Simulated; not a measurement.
Runs of the program on YbAl3. The structure is cubic, space group Pm-3m (No. 221). Conventional cell: a = 4.292 Å, b = 4.292 Å, c = 4.292 Å, α = 90.00°, β = 90.00°, γ = 90.00°. Yb (site symmetry m-3m) has 12 Al at 3.03 Å as nearest neighbours. Al (site symmetry 4/mmm) has 4 Yb at 3.03 Å and 8 Al at 3.03 Å as nearest neighbours. The cell comes from a database or a generator and needn't be the stable form of this composition.

```tsv
task	level	spin	cell	k mesh	cutoff (eV)	points for each segment of the path	atoms under strain	gap on the mesh (eV)	pressure (GPa)	moment (μB)
relaxation of cell and atoms	BLYP	collinear, ferromagnetic start	relaxed	6 × 6 × 6	420	-	-	-	0.0	0.00
band structure	r2SCAN	non-collinear, ferromagnetic start, SOC	as given	5 × 5 × 5	500	14	-	none	-4.7	0.00
band structure	r2SCAN	collinear, ferromagnetic start	as given	6 × 6 × 6	500	14	-	none	(a)	0.00
elastic constants	PBEsol	collinear, ferromagnetic start	as given	5 × 5 × 5	420	-	relaxed	none	-5.0	0.00
```

Alike in all rows: potentials or basis built-in PAW; smearing fermi-dirac 0.05 eV.

Question: Estimate the missing entries.

Answer: (a) -4.3.

Caveats: without U or exact exchange the f levels are misplaced, which can close gaps and shift moments and volumes; the PAW data sets come from PBE, with cores solved anew for the run's functional, which leaves a small shift of forces and pressure; spin-orbit coupling is left out, which moves the levels of the heavy elements (some runs); the starting moments weren't kept (some runs); the magnetic or orbital state may not be the lowest (some runs); the plane-wave basis is chosen anew once the cell has moved, so the energies of steps on either side of that aren't comparable (some runs); the cell is more than 3 GPa from zero pressure, which shifts response properties (some runs).

A k mesh can miss the band edges, and rows without SOC leave out spin-orbit coupling on Yb.

A gap of «none» marks a metal or a gap under the smearing width.

Runs at the PBE level aren't shown here.

Wall-clock times with 4 atoms in the input: BLYP cell relaxation, 3.4 s on 2 threads; PBEsol elastic-constant run, 3.8 s on 2 threads; r2SCAN band structure, 37 s on one thread; r2SCAN band structure with spin-orbit coupling, 40 s on 2 threads. They ran on AMD EPYC 9R45 (Zen 5) or Intel Xeon at 2.3 GHz. Launch command of the longest: `dft run input.yaml --threads 2 --pin off --max-ram 5632MiB --backend cpu --events-out ev --progress --plain --runs-dir out`. The times give a sense of scale, and aren't a controlled comparison. The hosts were shared, and the program was a development build.
